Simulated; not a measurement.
Working through a convergence test of the k-point mesh of RbCdF3, space group Pm-3m

With the program through its Python package.

Typed at the interpreter:
```pycon
>>> import dft as az
>>> import pandas as pd
>>> XC = "lda"
>>> CUTOFF_EV = 450
>>> SMEARING = "fixed"
>>> MAX_SCF = 85
>>> system = (
...     az.Lattice.of([4.424981, 0.0, 0.0], [0.0, 4.424981, 0.0], [0.0, 0.0, 4.424981])
...     .atom("Rb", [0.0, 0.0, 0.0])
...     .atom("Cd", [0.5, 0.5, 0.5])
...     .atom("F", [0.0, 0.5, 0.5])
...     .atom("F", [0.5, 0.0, 0.5])
...     .atom("F", [0.5, 0.5, 0.0])
... )
>>> calc = (
...     system.calculation()
...     .functional(XC)
...     .basis(CUTOFF_EV)
...     .occupations(SMEARING)
...     .scf(max_iterations=MAX_SCF)
...     .stress()
... )
>>> rows = []
>>> for value in [(2, 2, 2), (3, 3, 3), (4, 4, 4), (5, 5, 5), (6, 6, 6)]:
...     data = calc.kpoints(*value).run(threads=1, backend="cpu").report
...     rows.append((value, data["free_energy_ev"] / len(data["lattice"]["sites"]), data["n_iterations"], sum(data["stress_gpa"][i][i] for i in range(3)) / 3, data["n_kpoints"]))
...

>>> table = pd.DataFrame(rows, columns=["mesh", "F/atom (eV)", "iterations", "P (GPa)", "k-points"])
>>> table.round(5)
        mesh  F/atom (eV)  iterations  P (GPa)  k-points
0  (2, 2, 2)  -2734.73608           7 -4.21312         4
1  (3, 3, 3)  -2734.73370           7 -4.23824         4
2  (4, 4, 4)  -2734.73392           7 -4.24502        10
3  (5, 5, 5)  -2734.73389           7 -4.24470        10
4  (6, 6, 6)  -2734.73391           7 -4.24479        20
>>> # differences from the last row
>>> for row in rows[:-1]:
...     shift = 1000 * (row[1] - rows[-1][1])
...     print(f"{row[0]}: {shift:+.2f} meV/atom" + ("  (within 1 meV)" if abs(shift) < 1 else ""))
...
(2, 2, 2): -2.17 meV/atom
(3, 3, 3): +0.21 meV/atom  (within 1 meV)
(4, 4, 4): -0.02 meV/atom  (within 1 meV)
(5, 5, 5): +0.01 meV/atom  (within 1 meV)
```

From 3×3×3 on it stays within 1 meV an atom of the value at 6×6×6; the first row (2×2×2) is off by 2.2 meV and the last but one by 0.01 meV. The pressure moves from -4.21 to -4.24 GPa.

Pressure is positive in compression. The structure comes from a database of computed cells and needn't be a stable or known phase. Shifts are counted from the finest mesh, which is itself no proven limit. The whole script took 8.1 s on 1 thread of Arm Neoverse V1 (shared host), peak memory 0.46 GiB.

(Lines on the test bed's own set-up are left out of the output.)
